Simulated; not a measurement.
A (101) slab of BaTiO$_{3}$ (R3m (No. 160)), 6 planes, outer planes TiO2 (top) and BaO (bottom), with 15 atoms (Ba3Ti3O9) in a surface cell of A = 16.481 Å², as cut from the bulk:

```
CELL_PARAMETERS angstrom
4.05977 0.00000 0.00000
0.02152 4.05971 0.00000
0.00000 0.00000 25.31728
ATOMIC_POSITIONS crystal
O 0.50645 0.50645 0.29624
Ba 0.98975 0.98975 0.30060
O 0.50376 0.01438 0.37812
O 0.01438 0.50376 0.37812
Ti 0.47280 0.47280 0.38306
O 0.50118 0.50118 0.45659
Ba 0.98447 0.98447 0.46095
O 0.49848 0.00911 0.53847
O 0.00911 0.49848 0.53847
Ti 0.46753 0.46753 0.54341
O 0.49590 0.49590 0.61694
Ba 0.97920 0.97920 0.62130
O 0.49321 0.00384 0.69882
O 0.00384 0.49321 0.69882
Ti 0.46226 0.46226 0.70376
```

The calculation used DFT PBE, scalar-relativistic, plane waves, PAW. Settings: cutoff 420 eV, Γ-centred mesh 7×7×1 on the computed 15-atom cell, Gaussian smearing of 0.05 eV; no spin polarisation. A dipole correction removes the field between periodic images along c.

Against the same 15 atoms in the bulk, the slab as cut lies 3.236 eV higher and the relaxed slab 1.867 eV higher.

Problem. Work out the surface energy before and after relaxation.

Solution. The slab has two faces, so γ = (E_slab − N·E_bulk)/(2A), the mean of both. As cut: 3.236/(2 × 16.481) = 0.0982 eV/Å², and 1 eV/Å² = 16.02 J/m², so γ = 1.57 J/m². Relaxed: 1.867/(2 × 16.481) = 0.0566 eV/Å² = 0.91 J/m². Relaxation recovers 42 % of the cost of cutting.

Problem. What is the ideal work of this cut, per area?

Solution. Griffith's ideal work is 2γ: 3.15 J/m² if the new faces stay rigid, 1.81 J/m² if they relax. Other cuts parallel to this plane can cost less. One thickness was run, 6 planes, so γ can still shift with it.

Spin polarisation was left out, and a magnetic state may lie lower.

Relaxation lowers the mean surface energy from 1.57 to 0.91 J/m², a large change for a cut between BaO and TiO2 planes that are each formally neutral. The starting geometry suggests why. In the ferroelectric R3m phase Ti sits off-centre, and here it is shifted towards the TiO2 face. The cut therefore severs the shorter, stronger of the two Ti–O bonds along the normal and leaves the outermost Ti held from below by the longer one. Moving that Ti inwards would strengthen its remaining bonds.

The same displacements give the slab a polarisation component along the normal, with bound charge on both faces and a depolarising field between them. Part of the as-cut energy is thus probably electrostatic and stored through the film, not localised in broken bonds, and relaxation can release it by reducing the polar displacements. The total energies alone don't separate this contribution from local bond repair at the faces.

Wall times, where recorded: PBE single point (15 atoms), 66 s on 2 threads of Arm Neoverse V1; PBE cell relaxation (5 atoms), 2 min on one thread of Arm Neoverse N1; PBE relaxation (15 atoms), 6.6 min on 2 threads of Arm Neoverse V1. Launch command of the longest: `dft run input.yaml --threads 2 --pin off --max-ram 5120MiB --backend cpu --events-out ev --progress --plain --runs-dir out`. Each time covers all that its run computed. The hosts were shared with other jobs. The program was a development build.
